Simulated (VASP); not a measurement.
# FeO (Wuestite) (Fm-3m) in VASP: further runs

The runs below take FeO (Wuestite) through single point, with LDA.

All numbers are computed with VASP 6.6.1; they aren't measurements. Logs are shortened: lines on timing, memory, paths and dates and some standing lists are left out, and cuts for length are marked.

### Step 1. The structure

Symmetry: Fm-3m, No. 225, cubic system. Conventional cell: a = 4.311 Å, b = 4.311 Å, c = 4.311 Å, α = 90.00°, β = 90.00°, γ = 90.00°. Fe (site symmetry m-3m) is surrounded by 6 O at 2.16 Å. O (site symmetry m-3m) is surrounded by 6 Fe at 2.16 Å.

### Step 2. Single point, LDA, collinear spin, ferromagnetic start

Contents of INCAR:

```
PREC     = Accurate       # precision mode
ENCUT    = 450            # plane-wave cutoff, eV
EDIFF    = 1E-7           # SCF threshold, eV
ISMEAR   = 0              # smearing method
SIGMA    = 0.05           # smearing width, eV
LREAL    = False          # projectors in reciprocal space
LASPH    = True           # aspherical terms in the spheres
NELM     = 100            # most SCF steps
ALGO     = Normal         # electronic algorithm
ISIF     = 2              # what is computed and relaxed
LWAVE    = False          # write WAVECAR
LCHARG   = False          # write CHGCAR
ISPIN    = 2              # spin polarisation
MAGMOM   = 3 0            # initial moments
LORBIT   = 11             # projections on sites
LMAXMIX  = 4              # l up to which the mixer works
NBANDS   = 18             # bands
ADDGRID  = False
```

Contents of KPOINTS:

```
Automatic mesh
0
Gamma
  2 2 2
```

Contents of POSCAR:

```
FeO
1.0
    0.0000000000      2.1554000000      2.1554000000
    2.1554000000      0.0000000000      2.1554000000
    2.1554000000      2.1554000000      0.0000000000
Fe O
1 1
Direct
    0.0000000000      0.0000000000      0.0000000000
    0.5000000000      0.5000000000      0.5000000000
```

Potentials or basis: VASP PAW LDA potentials, release 64 (Fe, O).

Started as:

```console
cat potpaw_LDA.64/Fe/POTCAR potpaw_LDA.64/O/POTCAR > POTCAR
mpirun -np 1 vasp_std > vasp.out
```

OUTCAR:

```text
PREC = Accurate
   ENCUT = 450
   EDIFF = 1E-7
   ISMEAR = 0
   LREAL = False
   LASPH = True
   NELM = 100
   ISIF = 2
   ISPIN = 2
   LORBIT = 11

 Found      3 irreducible k-points:

 Following reciprocal coordinates:
            Coordinates               Weight
  0.000000  0.000000  0.000000      1.000000
  0.500000  0.000000  0.000000      4.000000
  0.500000  0.500000  0.000000      3.000000
   k-points           NKPTS =      3   k-points in BZ     NKDIM =      3   number of bands    NBANDS=     18
   number of dos      NEDOS =    301   number of ions     NIONS =      2
   total plane-waves  NPLWV =  13824
   dimension x,y,z NGX =    24 NGY =   24 NGZ =   24
   dimension x,y,z NGXF=    48 NGYF=   48 NGZF=   48
   ions per type =               1   1
   NGX,Y,Z   is equivalent  to a cutoff of  13.09, 13.09, 13.09 a.u.
   NGXF,Y,Z  is equivalent  to a cutoff of  26.18, 26.18, 26.18 a.u.
 SYSTEM =  unknown system
   PREC   = accura    normal or accurate (medium, high low for compatibility)
   ISTART =      0    job   : 0-new  1-cont  2-samecut
   ICHARG =      2    charge: 1-file 2-atom 10-const
   ISPIN  =      2    spin polarized calculation?
   LNONCOLLINEAR =      F non collinear calculations
   LSORBIT =      F    spin-orbit coupling
   LASPH  =      T    aspherical Exc in radial PAW
   ENCUT  =  450.0 eV  33.07 Ry    5.75 a.u.   5.27  5.27  5.27*2*pi/ulx,y,z
   NELM   =    100;   NELMIN=  2; NELMDL= -5     # of ELM steps
   EDIFF  = 0.1E-06   stopping-criterion for ELM
   LREAL  =      F    real-space projection
   EDIFFG = 0.1E-05   stopping-criterion for IOM
   NSW    =      0    number of steps for IOM
   IBRION =     -1    ionic relax: 0-MD 1-quasi-New 2-CG
   NFREE  =      0    steps in history (QN), initial steepest desc. (CG)
   ISIF   =      2    stress and relaxation
   ISYM   =      2    0-nonsym 1-usesym 2-fastsym
   POTIM  = 0.5000    time-step for ionic-motion
   TEBEG  =    0.0;   TEEND  =   0.0 temperature during run
   PSTRESS=    0.0 pullay stress
   NELECT =      14.0000    total number of electrons
   NUPDOWN=      -1.0000    fix difference up-down
   EMIN   =  10.00;   EMAX   =-10.00  energy-range for DOS
   EFERMI =   0.00;   METHOD = LEGACY
   ISMEAR =     0;   SIGMA  =   0.05  broadening in eV -4-tet -1-fermi 0-gaus
   EFERMI_NEDOS =   21; number of points for ismear=-14 and -15
   IALGO  =     38    algorithm
   IMIX   =      4    mixing-type and parameters
     AMIX     =   0.40;   BMIX     =  1.00
     AMIX_MAG =   1.60;   BMIX_MAG =  1.00
  volume/ion in A,a.u.               =      10.01        67.57
  Fermi-wavevector in a.u.,A,eV,Ry     =   1.452935  2.745650 28.722187  2.111021
  Thomas-Fermi vector in A             =   2.570260
   LORBIT       =     11    0 simple, 1 ext, 2 COOP (PROOUT), +10 PAW based schemes
   GGA     = CA    functional components
   LHFCALC =     F    Hartree Fock is set to
   AEXX    =    0.0000 exact exchange contribution
   IVDW    =     0    specifies the selected vdW correction
   LEPSILON=     F    determine dielectric tensor
   LRPA    =     F    only Hartree local field effects (RPA)
 spin polarized calculation
 Gauss-broadening in eV      SIGMA  =   0.05
  energy-cutoff  :      450.00
  volume of cell :       20.03
 maximum number of plane-waves:       444
 NGX is ok and might be reduce to    24
   NGX = 11   NGY = 11   NGZ = 11

 number of electron      13.9999999 magnetization       2.0389320

 Free energy of the ion-electron system (eV)
  ---------------------------------------------------
  ext. energy  EPLUGINS =         0.00000000
  ---------------------------------------------------
  free energy    TOTEN  =       -15.95249845 eV

  energy without entropy =      -15.93783116  energy(sigma->0) =      -15.94516481

 E-fermi :   6.1236     XC(G=0): -12.6223

 val. band max:        6.1140841364   @ k =   0.5000   0.0000   0.0000
 cond. band min:       6.1594449807   @ k =   0.0000   0.0000   0.0000
 fundamental gap:      0.0453608443
 Fermi energy:         6.1235528540

 spin component 1

 k-point     1 :       0.0000    0.0000    0.0000
  band No.  band energies     occupation
      1     -14.7375      1.00000
      2       1.8467      1.00000
      3       1.8467      1.00000
      4       1.8467      1.00000
      5       3.2601      1.00000
      6       3.2601      1.00000
[... 10 lines left out ...]
     17      26.8098      0.00000
     18      29.8690      0.00000

 k-point     2 :       0.5000    0.0000    0.0000
  band No.  band energies     occupation
      1     -13.5520      1.00000
      2      -2.8226      1.00000
      3      -0.3491      1.00000
      4      -0.3491      1.00000
      5       4.2120      1.00000
      6       4.2120      1.00000
[... 10 lines left out ...]
     17      29.6304      0.00000
     18      32.1108      0.00000

 k-point     3 :       0.5000    0.5000    0.0000
  band No.  band energies     occupation
      1     -13.5709      1.00000
      2      -1.6060      1.00000
      3       0.7207      1.00000
      4       0.7207      1.00000
      5       2.1665      1.00000
      6       4.2740      1.00000
[... 10 lines left out ...]
     17      35.4925      0.00000
     18      35.4925      0.00000
 Fermi energy:         6.1235528540

 spin component 2

 k-point     1 :       0.0000    0.0000    0.0000
  band No.  band energies     occupation
      1     -14.6834      1.00000
      2       1.8663      1.00000
      3       1.8663      1.00000
      4       1.8663      1.00000
      5       5.0093      1.00000
      6       5.0093      1.00000
[... 10 lines left out ...]
     17      27.5352      0.00000
     18      30.3875      0.00000

 k-point     2 :       0.5000    0.0000    0.0000
  band No.  band energies     occupation
      1     -13.5284      1.00000
      2      -2.5620      1.00000
      3       0.0471      1.00000
      4       0.0471      1.00000
      5       6.1141      0.60558
      6       6.1141      0.60558
[... 10 lines left out ...]
     17      29.8613      0.00000
     18      32.3802      0.00000

 k-point     3 :       0.5000    0.5000    0.0000
  band No.  band energies     occupation
      1     -13.5361      1.00000
      2      -1.4877      1.00000
      3       0.7768      1.00000
      4       0.7768      1.00000
      5       3.6480      1.00000
      6       5.8555      1.00000
[... 10 lines left out ...]
     17      35.6350      0.00000
     18      35.6350      0.00000

------------------------ aborting loop because EDIFF is reached ----------------------------------------

  FORCE on cell =-STRESS in cart. coord.  units (eV):
  Direction    XX          YY          ZZ          XY          YZ          ZX
  --------------------------------------------------------------------------------------
  -------------------------------------------------------------------------------------
  Total       -4.7658519     -4.7658519     -4.7658519     -0.0000000      0.0000000     -0.0000000
  in kB     -381.2742639   -381.2742639   -381.2742639     -0.0000000      0.0000000     -0.0000000
  external PRESSURE =    -381.2742639 kB  Pullay stress =       0.0000000 kB

 VOLUME and BASIS-vectors are now :
 -----------------------------------------------------------------------------
  energy-cutoff  :      450.00
  volume of cell :       20.03
      direct lattice vectors                 reciprocal lattice vectors
     0.000000000  2.155400000  2.155400000    -0.231975503  0.231975503  0.231975503
     2.155400000  0.000000000  2.155400000     0.231975503 -0.231975503  0.231975503
     2.155400000  2.155400000  0.000000000     0.231975503  0.231975503 -0.231975503

 POSITION                                       TOTAL-FORCE (eV/Angst)
 -----------------------------------------------------------------------------------
      0.00000      0.00000      0.00000         0.000000      0.000000      0.000000
      2.15540      2.15540      2.15540         0.000000      0.000000      0.000000
 -----------------------------------------------------------------------------------
    total drift:                                0.000000     -0.000000     -0.000000

  FREE ENERGIE OF THE ION-ELECTRON SYSTEM (eV)
  ---------------------------------------------------
  free  energy   TOTEN  =       -15.9524984527 eV

  energy  without entropy=      -15.9378311645  energy(sigma->0) =      -15.94516481

 total charge

# of ion       s       p       d       tot
------------------------------------------
    1        0.228   0.334   6.327   6.889
    2        1.540   3.370   0.000   4.910
--------------------------------------------------
tot          1.768   3.704   6.327  11.799

 magnetization (x)

# of ion       s       p       d       tot
------------------------------------------
    1        0.019   0.007   1.985   2.011
    2        0.022  -0.028   0.000  -0.006
--------------------------------------------------
tot          0.040  -0.021   1.985   2.005
```

stdout:

```text
POSCAR found type information on POSCAR FeO
 POSCAR found :  2 types and       2 ions
 scaLAPACK will be used
 LDA part: xc-table for (Slater(with rela. corr.)+CA(PZ))
 , standard interpolation
 POSCAR, INCAR and KPOINTS ok, starting setup
 FFT: planning ... GRIDC
 FFT: planning ... GRID_SOFT
 FFT: planning ... GRID
 WAVECAR not read
 entering main loop
```

It took 7.2 s on 1 thread of Intel Xeon Platinum 8375C at 2.90GHz (Ice Lake), shared host; peak memory 0.12 GiB.

The run converged, but some of its settings lie outside the range that counts as converged, so its numbers aren't taken as properties of the crystal.

Results:

```yaml
Free_energy: -15.9525 eV
Band_gap_on_the_k_mesh: none (metal or under the smearing width)
Net_moment: 2.04 μB per cell
Site_moments: Fe +2.01; O -0.01 μB
Valence_electrons_inside_the_program's_atomic_spheres: Fe 6.89; O 4.91
```

Caveat: the k mesh is coarse (spacing up to 1.26 Å⁻¹), so the values aren't converged; the cutoff is under 1.25 times the usual one of these potentials, so pressure, stress and relaxed cells hold a basis-set (Pulay) error; the pressure on the cell as given is tens of GPa; a cell with one magnetic atom can't hold antiferromagnetic order, which such compounds often take; semilocal functionals often make such compounds metallic where correlation or magnetic order opens a gap, which also shifts bond lengths.

### Step 3. Single point, LDA, collinear spin, ferromagnetic start

Changes to INCAR since step 2:

```diff
@@ -1,3 +1,3 @@
 PREC     = Accurate       # precision mode
-ENCUT    = 450            # plane-wave cutoff, eV
+ENCUT    = 550            # plane-wave cutoff, eV
 EDIFF    = 1E-7           # SCF threshold, eV
```

KPOINTS is that of step 2.

POSCAR is that of step 2.

Potentials or basis: VASP PAW LDA potentials, release 64 (Fe, O).

Started as:

```console
cat potpaw_LDA.64/Fe/POTCAR potpaw_LDA.64/O/POTCAR > POTCAR
mpirun -np 1 vasp_std > vasp.out
```

OUTCAR:

```text
PREC = Accurate
   ENCUT = 550
   EDIFF = 1E-7
   ISMEAR = 0
   LREAL = False
   LASPH = True
   NELM = 100
   ISIF = 2
   ISPIN = 2
   LORBIT = 11

 Found      3 irreducible k-points:

 Following reciprocal coordinates:
            Coordinates               Weight
  0.000000  0.000000  0.000000      1.000000
  0.500000  0.000000  0.000000      4.000000
  0.500000  0.500000  0.000000      3.000000
   k-points           NKPTS =      3   k-points in BZ     NKDIM =      3   number of bands    NBANDS=     18
   number of dos      NEDOS =    301   number of ions     NIONS =      2
   total plane-waves  NPLWV =  13824
   dimension x,y,z NGX =    24 NGY =   24 NGZ =   24
   dimension x,y,z NGXF=    48 NGYF=   48 NGZF=   48
   ions per type =               1   1
   NGX,Y,Z   is equivalent  to a cutoff of  13.09, 13.09, 13.09 a.u.
   NGXF,Y,Z  is equivalent  to a cutoff of  26.18, 26.18, 26.18 a.u.
 SYSTEM =  unknown system
   PREC   = accura    normal or accurate (medium, high low for compatibility)
   ISTART =      0    job   : 0-new  1-cont  2-samecut
   ICHARG =      2    charge: 1-file 2-atom 10-const
   ISPIN  =      2    spin polarized calculation?
   LNONCOLLINEAR =      F non collinear calculations
   LSORBIT =      F    spin-orbit coupling
   LASPH  =      T    aspherical Exc in radial PAW
   ENCUT  =  550.0 eV  40.42 Ry    6.36 a.u.   5.83  5.83  5.83*2*pi/ulx,y,z
   NELM   =    100;   NELMIN=  2; NELMDL= -5     # of ELM steps
   EDIFF  = 0.1E-06   stopping-criterion for ELM
   LREAL  =      F    real-space projection
   EDIFFG = 0.1E-05   stopping-criterion for IOM
   NSW    =      0    number of steps for IOM
   IBRION =     -1    ionic relax: 0-MD 1-quasi-New 2-CG
   NFREE  =      0    steps in history (QN), initial steepest desc. (CG)
   ISIF   =      2    stress and relaxation
   ISYM   =      2    0-nonsym 1-usesym 2-fastsym
   POTIM  = 0.5000    time-step for ionic-motion
   TEBEG  =    0.0;   TEEND  =   0.0 temperature during run
   PSTRESS=    0.0 pullay stress
   NELECT =      14.0000    total number of electrons
   NUPDOWN=      -1.0000    fix difference up-down
   EMIN   =  10.00;   EMAX   =-10.00  energy-range for DOS
   EFERMI =   0.00;   METHOD = LEGACY
   ISMEAR =     0;   SIGMA  =   0.05  broadening in eV -4-tet -1-fermi 0-gaus
   EFERMI_NEDOS =   21; number of points for ismear=-14 and -15
   IALGO  =     38    algorithm
   IMIX   =      4    mixing-type and parameters
[... 34 lines left out ...]
 cond. band min:       6.1593669596   @ k =   0.0000   0.0000   0.0000
 fundamental gap:      0.0450595933
 Fermi energy:         6.1237545335

 spin component 1

 k-point     1 :       0.0000    0.0000    0.0000
  band No.  band energies     occupation
      1     -14.7395      1.00000
      2       1.8464      1.00000
      3       1.8464      1.00000
      4       1.8464      1.00000
      5       3.2597      1.00000
      6       3.2597      1.00000
[... 39 lines left out ...]
      4       0.7237      1.00000
      5       2.1664      1.00000
      6       4.2739      1.00000
[... 10 lines left out ...]
     17      35.4894      0.00000
     18      35.4894      0.00000
 Fermi energy:         6.1237545335

 spin component 2

 k-point     1 :       0.0000    0.0000    0.0000
  band No.  band energies     occupation
      1     -14.6853      1.00000
      2       1.8660      1.00000
      3       1.8660      1.00000
      4       1.8660      1.00000
      5       5.0091      1.00000
      6       5.0091      1.00000
[... 40 lines left out ...]
      5       3.6481      1.00000
      6       5.8557      1.00000
[... 10 lines left out ...]
     17      35.6319      0.00000
     18      35.6319      0.00000

------------------------ aborting loop because EDIFF is reached ----------------------------------------

  FORCE on cell =-STRESS in cart. coord.  units (eV):
  Direction    XX          YY          ZZ          XY          YZ          ZX
  --------------------------------------------------------------------------------------
  -------------------------------------------------------------------------------------
  Total       -4.6178894     -4.6178894     -4.6178894     -0.0000000      0.0000000     -0.0000000
  in kB     -369.4370783   -369.4370783   -369.4370783     -0.0000000      0.0000000     -0.0000000
  external PRESSURE =    -369.4370783 kB  Pullay stress =       0.0000000 kB

 VOLUME and BASIS-vectors are now :
 -----------------------------------------------------------------------------
  energy-cutoff  :      550.00
  volume of cell :       20.03
      direct lattice vectors                 reciprocal lattice vectors
     0.000000000  2.155400000  2.155400000    -0.231975503  0.231975503  0.231975503
     2.155400000  0.000000000  2.155400000     0.231975503 -0.231975503  0.231975503
     2.155400000  2.155400000  0.000000000     0.231975503  0.231975503 -0.231975503

 POSITION                                       TOTAL-FORCE (eV/Angst)
 -----------------------------------------------------------------------------------
      0.00000      0.00000      0.00000         0.000000      0.000000      0.000000
      2.15540      2.15540      2.15540         0.000000      0.000000      0.000000
 -----------------------------------------------------------------------------------
    total drift:                                0.000000     -0.000000     -0.000000

  FREE ENERGIE OF THE ION-ELECTRON SYSTEM (eV)
  ---------------------------------------------------
  free  energy   TOTEN  =       -15.9491972299 eV

  energy  without entropy=      -15.9345195275  energy(sigma->0) =      -15.94185838

 total charge

# of ion       s       p       d       tot
------------------------------------------
    1        0.228   0.334   6.327   6.889
    2        1.529   3.367   0.000   4.896
--------------------------------------------------
tot          1.757   3.701   6.327  11.785

 magnetization (x)

# of ion       s       p       d       tot
------------------------------------------
    1        0.019   0.007   1.985   2.011
    2        0.022  -0.028   0.000  -0.006
--------------------------------------------------
tot          0.040  -0.021   1.985   2.005
```

stdout:

```text
POSCAR found type information on POSCAR FeO
 POSCAR found :  2 types and       2 ions
 scaLAPACK will be used
 LDA part: xc-table for (Slater(with rela. corr.)+CA(PZ))
 , standard interpolation
 POSCAR, INCAR and KPOINTS ok, starting setup
 FFT: planning ... GRIDC
 FFT: planning ... GRID_SOFT
 FFT: planning ... GRID
 WAVECAR not read
 entering main loop
```

Wall time 6.4 s (1 thread of Intel Xeon Platinum 8375C at 2.90GHz (Ice Lake), shared host); peak memory 0.13 GiB.

The run converged, but some of its settings lie outside the range that counts as converged, so its numbers aren't taken as properties of the crystal.

What came out:

- Free energy: -15.9492 eV
- Pressure: -36.9 GPa
- Band gap on the k mesh: none (metal or under the smearing width)
- Net moment: 2.04 μB per cell
- Site moments: Fe +2.01; O -0.01 μB
- Valence electrons inside the program's atomic spheres: Fe 6.89; O 4.90

Caveat: the k mesh is coarse (spacing up to 1.26 Å⁻¹), so the values aren't converged; the pressure on the cell as given is tens of GPa; a cell with one magnetic atom can't hold antiferromagnetic order, which such compounds often take; semilocal functionals often make such compounds metallic where correlation or magnetic order opens a gap, which also shifts bond lengths.

(Continued in part 2 of 2.)
